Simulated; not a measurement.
**Could YOF exist in this structure?**

Plane-wave DFT with scalar-relativistic PAW potentials. The crystal relaxes under PBE to R-3m with a = 3.820 Å, c = 19.108 Å, 13.41 Å³/atom. No spin polarisation.

```
Y O F
1.0
     1.90978    1.10261    6.36941
    -1.90978    1.10261    6.36941
     0.00000   -2.20523    6.36941
Y O F
2 2 2
Direct
  0.24083 0.24083 0.24083
  0.75917 0.75917 0.75917
  0.12181 0.12181 0.12181
  0.87819 0.87819 0.87819
  0.37008 0.37008 0.37008
  0.62992 0.62992 0.62992
```

Question: Test it against the elements, against displacements at the zone centre and against strain.

Answer:
- Energy over the elements: -3.869 eV/atom (PBE, standard states in the same functional, gases uncorrected)
- Optical modes at Γ: all 15 real, 135 to 482 cm⁻¹ (PBEsol, without the LO-TO term)
- Least eigenvalue of the elastic tensor: 48 GPa (PBEsol)

It passes all three tests. So it is a local minimum against everything tried and bound against the elements. Modes at other wave vectors, other structures and decomposition into other compounds weren't tested here. The modes and the tensor belong to cells relaxed at their own level (12.90 Å³/atom for the tensor), not to the cell shown; modes and shear constants soften as a cell grows, so the larger cell shown may fail a test that the smaller one passes.

Timing: 9 timed runs behind this needed 1.4 s to 8.9 min of wall time each (median 7.2 s), on 1 to 4 threads of Arm Neoverse V1 (where recorded). Of these: PBE cell relaxation (6 atoms), 19 s on one thread; PBEsol elastic-constant run (6 atoms), 2.2 min on 2 threads; PBEsol phonon run, 8.9 min on 2 threads. This isn't a like-for-like benchmark. Some hosts were shared, and the program was a development build.
